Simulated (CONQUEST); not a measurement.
**Au under changes of volume**

One of the cells (16.855 Å³/atom); the others are scaled copies at fixed shape and fractional positions:

```xyz
2
Lattice="2.8779 0.0000 0.0000 0.0000 2.8779 0.0000 0.0000 0.0000 4.0700" Properties=species:S:1:pos:R:3 pbc="T T T"
Au    0.0000    0.0000    0.0000
Au    1.4390    1.4390    2.0350
```

```yaml
Program: CONQUEST 1.3
Functional: PBE
Potentials_or_basis: PseudoDojo NC PBE, DZ, grid of 32 × 32 × 40 points
k_mesh: 9 × 9 × 7
Occupations: fermi-dirac, width 0.05 eV
Spin: no spin polarisation
```

| volume (Å³/atom) | energy over the lowest point (meV/atom) | pressure (GPa) |
| --- | --- | --- |
| 15.843 | 122.90 | 23.1 |
| 16.181 | 79.65 | 17.8 |
| 16.518 | ? | ? |
| 16.855 | 23.56 | 9.0 |
| 17.192 | 8.59 | 5.5 |
| 17.529 | 0.00 | 2.8 |

Question: What does the run at 16.518 Å³/atom give?

Answer: Energy over the lowest point 46.89 meV/atom; pressure 13.3 GPa.

Worked out: A Birch-Murnaghan fit of order 3 (a polynomial in V^(-2/3)) to the other rows has its minimum at 17.84 Å³/atom, just outside them, with B0 = V·E''(V) = 131 GPa and B' = 6.9. It gives 47.03 meV/atom at 16.518 Å³/atom, against the run's 46.89, and -dE/dV = 13.2 GPa, against 13.3.

Energies are extrapolated to zero smearing.

Caveats: the atomic basis is small; the basis of atomic orbitals isn't converged, which shifts pressures, moduli and gaps; the run breaks the cell's symmetry a little (some runs).

Cost: 6 timed runs behind this (PBE equation of state) took 29 to 33 s of wall time each (median 32 s), on one thread of Intel Xeon 6975P-C (Granite Rapids). Launch command: `Conquest`. The hosts were shared with other jobs, which can slow a run.
